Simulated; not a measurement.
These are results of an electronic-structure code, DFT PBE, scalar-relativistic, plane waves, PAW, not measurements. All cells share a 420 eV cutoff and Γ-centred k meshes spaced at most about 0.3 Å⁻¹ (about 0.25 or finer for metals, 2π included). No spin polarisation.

These are static total energies at zero pressure.

Question: Order these relaxed structures of ReP3 by energy, lowest first, with the energy over the lowest of them.
A.

```
Re P
1.0
     5.37971    0.00000    0.00000
    -2.68986    4.65897    0.00000
     0.00000    0.00000    5.31932
Re P
2 6
Direct
  0.00000 0.00000 0.00000
  0.00000 0.00000 0.50000
  0.37833 0.37833 0.25000
  0.00000 0.37833 0.75000
  0.62167 0.00000 0.25000
  0.62167 0.62167 0.75000
  0.00000 0.62167 0.25000
  0.37833 0.00000 0.75000
```

B.

```
Re P
1.0
     4.27956    0.00000    0.00000
    -2.13978    3.70621    0.00000
     0.00000    0.00000    7.46794
Re P
2 6
Direct
  0.33333 0.66667 0.25000
  0.66667 0.33333 0.75000
  0.00000 0.00000 0.25000
  0.00000 0.00000 0.75000
  0.33333 0.66667 0.59479
  0.66667 0.33333 0.09478
  0.33333 0.66667 0.90521
  0.66667 0.33333 0.40521
```

C.

```
Re P
1.0
    15.45206    0.00000    0.00000
     0.00000    3.14725    0.00000
     0.00000    0.00000    5.16322
Re P
4 12
Direct
  0.65033 0.25000 0.35010
  0.15033 0.25000 0.14990
  0.34967 0.75000 0.64990
  0.84967 0.75000 0.85010
  0.51307 0.25000 0.14680
  0.01307 0.25000 0.35320
  0.48693 0.75000 0.85320
  0.98693 0.75000 0.64680
  0.88179 0.25000 0.17874
  0.38179 0.25000 0.32126
  0.11821 0.75000 0.82126
  0.61821 0.75000 0.67874
  0.79280 0.25000 0.52233
  0.29280 0.25000 0.97767
  0.20720 0.75000 0.47767
  0.70720 0.75000 0.02233
```

D.

```
Re P
1.0
     5.20978    0.00000    0.00000
    -2.60489    4.51180    0.00000
     0.00000    0.00000    2.47278
Re P
1 3
Direct
  0.00000 0.00000 0.50000
  0.50000 0.00000 0.50000
  0.00000 0.50000 0.50000
  0.50000 0.50000 0.50000
```

Answer: C (0 meV/atom), B (573 meV/atom), A (758 meV/atom), D (838 meV/atom). Forms: C Pnma; B anti-Na3As type, P6_3/mmc; A P6_3/mcm; D P6/mmm. Counting P atoms around Re (those within 1.25 times the shortest such distance or 1.15 times the sum of covalent radii): C has Re 6; B has Re 11; A has Re 6; D has Re 6. C holds P–P chains (shortest 2.22 Å); B holds P–P pairs (shortest 2.32 Å) (bonds between like non-metal atoms; other contacts aren't counted). Origin: A, B and D, invented; C, reached from a Materials Project cell.

Weakly bound directions are ill-defined at this level, which has no dispersion term (P6_3/mcm), and this can change margins and order among such cells. Spin–orbit coupling, which can matter for Re, is left out. Cells relaxed within their symmetry can be saddle points. Some candidate types were left out of the draw beforehand, so a known form may be missing.
